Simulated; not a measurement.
Relaxed bulk ZrSi2, space group Cmcm (No. 63):

```
Zr Si
1.0
     1.85259   -7.39401    0.00000
     1.85259    7.39401    0.00000
     0.00000    0.00000    3.67907
Zr Si
2 4
Direct
  0.89467 0.10533 0.75000
  0.10533 0.89467 0.25000
  0.55310 0.44690 0.75000
  0.44690 0.55310 0.25000
  0.25031 0.74969 0.75000
  0.74969 0.25031 0.25000
```

Method: DFT PBE, scalar-relativistic, plane waves, PAW. Cutoff 420 eV, k spacing 0.19 to 0.25 Å⁻¹, dipole correction; no spin polarisation.

Slabs with different planes and terminations (top/bottom plane) are cut from it in 1×1 cells and relaxed. Each holds whole formula units counted by Zr and an excess Δn of Si (negative: a deficit); ΔE is its energy over those formula units in the bulk and the excess in the standard state of Si. The formation energy of ZrSi2 is -1.996 eV a formula unit (uncorrected), so Δμ(Si) runs from -0.998 eV to 0 if no other compound intervenes.

```csv
slab,A (Å²),Δn(Si),ΔE (eV)
"(010) Zr/Si, Zr4Si8",13.63,0,3.419
"(010) Zr/Zr, Zr4Si6",13.63,-2.00,3.715
"(010) Si/Si, Zr4Si10",13.63,+2.00,3.120
```

Q: Work out each slab's surface energy at the Si-rich and Si-poor ends.

A: γ = [ΔE − Δn·Δμ(Si)]/(2A) × 16.02 J/m² per eV/Å², the mean of both faces:

```
                slab Si-rich (J/m²) Si-poor (J/m²)
 (010) Zr/Si, Zr4Si8            2.01            2.01
 (010) Zr/Zr, Zr4Si6            2.18            1.01
(010) Si/Si, Zr4Si10            1.83            3.01
```

Q: Does the lowest surface change with the conditions?

A: Yes: among these slabs (010) Si/Si, Zr4Si10 is lowest at the Si-rich end and (010) Zr/Zr, Zr4Si6 at the Si-poor end. Their lines cross where (ΔE − Δn·Δμ)/A is equal, at Δμ(Si) = -0.15 eV, with γ = 2.01 J/m².

Only the planes named were cut, so another facet can lie lower still. Reconstructions in larger cells weren't sought.

The switch in termination is mainly a matter of stoichiometry: lowering Δμ(Si) penalises the faces with excess Si and favours those that lack it. At the Si-rich end the Si-terminated slab leads only modestly, 1.83 against 2.18 J/m², probably because exposed Si can recover some bonding within its own layer, while exposed Zr loses strong Zr d–Si p bonds. The mixed slab's ΔE is almost exactly the mean of the other two, which suggests that its faces barely interact. Its constant 2.01 J/m² is therefore an average over one Zr and one Si face whose energies shift in opposite directions, not the energy of a distinct termination.

The Si-poor end needs more caution. ZrSi is a known neighbouring phase, and equilibrium with it should cut off the range before elemental Zr is reached, so the 1.01 J/m² of the Zr-terminated slab is probably not attainable in equilibrium. Whether Zr termination has any stability window depends on whether that boundary lies below the crossing at -0.15 eV, which these data don't settle.

Time and hardware: 10 of the runs behind this (inputs of 2 to 14 atoms) needed 1.4 s to 10 min of wall time each (median 1.9 min), on one thread of various Arm Neoverse and Intel Xeon processors (where recorded). For example: PBE single point (4 runs, 6 to 14 atoms), 8.6 s to 2.1 min each; PBE cell relaxation (6 atoms), 3.2 min; PBE relaxation (3 runs, 10 to 14 atoms), 3.7 to 10 min each. Launch command of the longest: `dft run input.yaml --threads 1 --pin off --max-ram 2560MiB --backend cpu --events-out ev --progress --plain --runs-dir out`. Each time covers all that its run computed. Some hosts were shared with other jobs. The program was a development build.
